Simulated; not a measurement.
# Pt$_{2}$W: what changed settings do

All trials start from this input:

```yaml
crystal:
  lattice:
    - [-1.38636625, 1.98220299, 4.153262805]
    - [1.38636625, -1.98220299, 4.153262805]
    - [1.38636625, 1.98220299, -4.153262805]
  atoms:
    - { symbol: Pt, position: [0.6632247, 0.6632247, 0.0] }
    - { symbol: Pt, position: [0.3367753, 0.3367753, 0.0] }
    - { symbol: W, position: [0.0, 0.0, 0.0] }
basis:
  ecutwfc: 420
kpoints:
  mp_grid: { grid: [6, 6, 6] }
hamiltonian:
  xc: pbe
scf:
  occupations: { method: gaussian, width: 0.1 }
output:
  forces: true
  stress: true
  eigenvalues: true
```

Command:

```bash
dft run input.yaml --threads 1 --pin off --max-ram 1331MiB --backend cpu --events-out ev --progress --plain --runs-dir out
```

The run converges in 6 SCF iterations on 46 irreducible k-points: pressure 4.52 GPa, largest force 0.074 eV/Å, no gap.

The inputs are trials, many of them unsound on purpose. Their numbers show the effect of the settings and aren't properties of the material. Each trial's input is given as a difference from the reference's; energies are extrapolated to zero smearing where there is one, and pressure is positive in compression. Charged cells sit in a uniform background, and their pressures hang on that convention.

Trial 1:

```diff
 basis:
+  ecutrho_ratio: 2
+  xc_grid: 4
 kpoints:
-  mp_grid: { grid: [6, 6, 6] }
+  mp_grid: { grid: [4, 4, 4], shift: [0.5, 0.5, 0] }
 hamiltonian:
-  xc: pbe
+  xc: revpbe
 scf:
-  occupations: { method: gaussian, width: 0.1 }
+  occupations: { method: fermi_dirac, width: 0.0011 }
+  max_iter: 58
```

The run converges in 6 SCF iterations on 20 irreducible k-points: pressure 8.19 GPa, largest force 0.032 eV/Å, no gap. It warns that the density cutoff lies under the recommended one; that the mesh lowers the symmetry. Forces of revPBE on these PAW sets can be off by 10 %.

Trial 2:

```diff
 basis:
-  ecutwfc: 420
+  ecutwfc: 200
 hamiltonian:
-  xc: pbe
+  xc: rpbe
 scf:
-  occupations: { method: gaussian, width: 0.1 }
+  occupations: { method: cold, width: 0.0043 }
+  mixing: { algorithm: msr1, ndim: 20 }
+  initial_density: { chi_scale: 0, normalization: atom }
+  algorithm: direct_min
+  max_iter: 94
```

The run converges in 9 SCF iterations on 46 irreducible k-points: pressure 9.23 GPa (unreliable at so low a cutoff), largest force 0.276 eV/Å (unreliable too), no gap. It warns that the cutoff lies under the recommended one, 420 eV for these potentials. Forces of RPBE on these PAW sets can be off by 10 %.

Trial 3:

```diff
 scf:
+  max_iter: 0
```

The program refuses the input:

```text
Error: invalid value for `scf.max_iter`: must be ≥ 1; got 0
```

Trial 4:

```diff
 basis:
-  ecutwfc: 420
+  precision: f64
 kpoints:
-  mp_grid: { grid: [6, 6, 6] }
+  mp_grid: { grid: [2, 2, 2] }
 scf:
-  occupations: { method: gaussian, width: 0.1 }
+  occupations: { method: cold, width: -0.1 }
+  lower_state_search: "off"
+  n_extra_bands: 2.5
+  max_iter: 90
```

The program refuses the input:

```text
Error: YAML parse error: error: line 19 column 18: invalid u64
```

Next try, with these keys changed back:

```diff
 scf:
-  n_extra_bands: 2.5
```

The program refuses the input:

```text
Error: invalid value for `scf.occupations.width`: must be finite and ≥ 0; got -0.1 eV
```

Next try, with these keys changed back:

```diff
 scf:
-  occupations: { method: cold, width: -0.1 }
+  occupations: { method: gaussian, width: 0.1 }
```

The run converges in 7 SCF iterations on 5 irreducible k-points: energy 558 meV per atom above the reference, pressure 10.60 GPa, largest force 0.701 eV/Å, no gap.

Trial 5:

```diff
 crystal:
   atoms:
-    - { symbol: Pt, position: [0.6632247, 0.6632247, 0.0] }
-    - { symbol: Pt, position: [0.3367753, 0.3367753, 0.0] }
-    - { symbol: W, position: [0.0, 0.0, 0.0] }
+    - { symbol: Pt, position: [0.6632247, 0.6632247, 0.0], spin: 2.0 }
+    - { symbol: Pt, position: [0.3367753, 0.3367753, 0.0], spin: -2.0 }
+    - { symbol: W, position: [0.0, 0.0, 0.0], spin: 2.0 }
+total_charge: 0.25
 scf:
+  lower_state_search: "off"
+  n_extra_bands: 20
+  max_iter: 75
 output:
+  populations: true
+magnetization:
+  spin_polarized: false
```

The program refuses the input:

```text
Error: inconsistent input (magnetization.spin_polarized): false but per-atom `spin:`, `per_species`, `initial_magnetization`, `magnetic_field`, or `spin_locking` is set
```

Next try, with these keys changed back:

```diff
 crystal:
   atoms:
-    - { symbol: Pt, position: [0.6632247, 0.6632247, 0.0], spin: 2.0 }
-    - { symbol: Pt, position: [0.3367753, 0.3367753, 0.0], spin: -2.0 }
-    - { symbol: W, position: [0.0, 0.0, 0.0], spin: 2.0 }
+    - { symbol: Pt, position: [0.6632247, 0.6632247, 0.0] }
+    - { symbol: Pt, position: [0.3367753, 0.3367753, 0.0] }
+    - { symbol: W, position: [0.0, 0.0, 0.0] }
 scf:
-  lower_state_search: "off"
 output:
-  populations: true
-magnetization:
-  spin_polarized: false
```

The run converges in 7 SCF iterations on 46 irreducible k-points: pressure 4.82 GPa (with the neutralising background of the charged cell), largest force 0.142 eV/Å, no gap.

Trial 6:

```diff
 basis:
-  ecutwfc: 420
+  ecutwfc: "15 Ry"
 kpoints:
-  mp_grid: { grid: [6, 6, 6] }
+  mp_grid: { grid: [2, 2, 2] }
 hamiltonian:
-  xc: pbe
+  xc: blyp
+  dispersion: d4
 scf:
+  mixing: { preconditioner: kerker_dos }
+  initial_density: { chi_scale: 0, normalization: atom }
+  max_iter: 79
 output:
-  stress: true
+  stress: false
```

The run converges in 10 SCF iterations on 5 irreducible k-points: largest force 0.667 eV/Å (unreliable at so low a cutoff), no gap. It warns that the cutoff lies under the recommended one, 420 eV for these potentials. Forces of BLYP on these PAW sets can be off by 10 %.

Trial 7:

```diff
 basis:
-  ecutwfc: 420
+  ecutwfc: 260
 hamiltonian:
-  xc: pbe
+  xc: lda
 scf:
-  occupations: { method: gaussian, width: 0.1 }
+  occupations: { method: fermi_dirac, width: "1000 K" }
+magnetization:
+  spin_polarized: true
+  initial_magnetization: 5.0
+  spin_locking: { lock_magnetization: hard }
```

The run converges in 10 SCF iterations on 46 irreducible k-points: pressure 20.80 GPa, largest force 0.377 eV/Å, no gap, cell moment 5.00 μB. It warns that the cutoff lies under the recommended one, 420 eV for these potentials; that the SCF threshold is loose for the stress.

Trial 8:

```diff
 basis:
-  ecutwfc: 420
+  ecutwfc: 210
+  ecutrho_ratio: 10
 scf:
-  occupations: { method: gaussian, width: 0.1 }
+  occupations: { method: cold, width: 0.013 }
+  convergence: { dr2_threshold: "1e-7 eV" }
```

The run converges in 7 SCF iterations on 46 irreducible k-points: energy 5.98 eV per atom above the reference, pressure 17.25 GPa (unreliable at so low a cutoff), largest force 0.225 eV/Å (unreliable too), no gap. It warns that the cutoff lies under the recommended one, 420 eV for these potentials; that the SCF threshold is loose for the stress.